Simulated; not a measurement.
**Structures of Al$_{3}$Ru$_{2}$: which is lowest?**

Plane-wave DFT with scalar-relativistic PAW potentials, cutoff 420 eV, Γ-centred meshes chosen by cell and gap, Gaussian smearing with energies taken to zero width. Every cell was relaxed (cell and atoms) in a run of its own, within the symmetry of its start. Functional: PBE.

Relaxed structures (starts from databases or built by putting these elements on another compound's sites):
A. I4/mmm, 5 atoms in the computed cell, a = 3.102 Å, c = 14.360 Å; sites (symmetry × multiplicity) Al 4/mmm × 2 + 4mm × 4, Ru 4mm × 4; start: database
B. R-3c, 10 atoms in the computed cell, a = 5.216 Å, c = 19.765 Å; sites (symmetry × multiplicity) Al .2 × 18, Ru 3. × 12; start: built
C. R-3m, 5 atoms in the computed cell, a = 2.882 Å, c = 30.639 Å; sites (symmetry × multiplicity) Al -3m × 3 + 3m × 6, Ru 3m × 6; start: built

Rank them by energy. Could pressure change the order?

```tsv
structure	group	E − E(lowest) (meV/atom)	V (Å³/atom)	gap on mesh (eV)
A	I4/mmm	0.0	13.81	0.00
C	R-3m	372	14.70	0.00
B	R-3c	447	15.52	0.00
```

A is lowest, 372 meV/atom under C. The lowest is also the densest of these, so pressure wouldn't bring one of the others in at first order. Other structures may lie lower than all of these, and vibrations aren't counted.

Run times: 3 timed runs behind this (PBE cell relaxation; inputs of 5 to 10 atoms) needed 54 s to 5.5 min of wall time each, on 1 to 2 threads of AMD EPYC 7R43 (Zen 3) or Arm Neoverse V2. Launch command of the longest: `dft run input.yaml --threads 1 --pin off --max-ram 2560MiB --backend cpu --events-out ev --progress --plain --runs-dir out`. The hosts were shared with other jobs. The program was a development build.
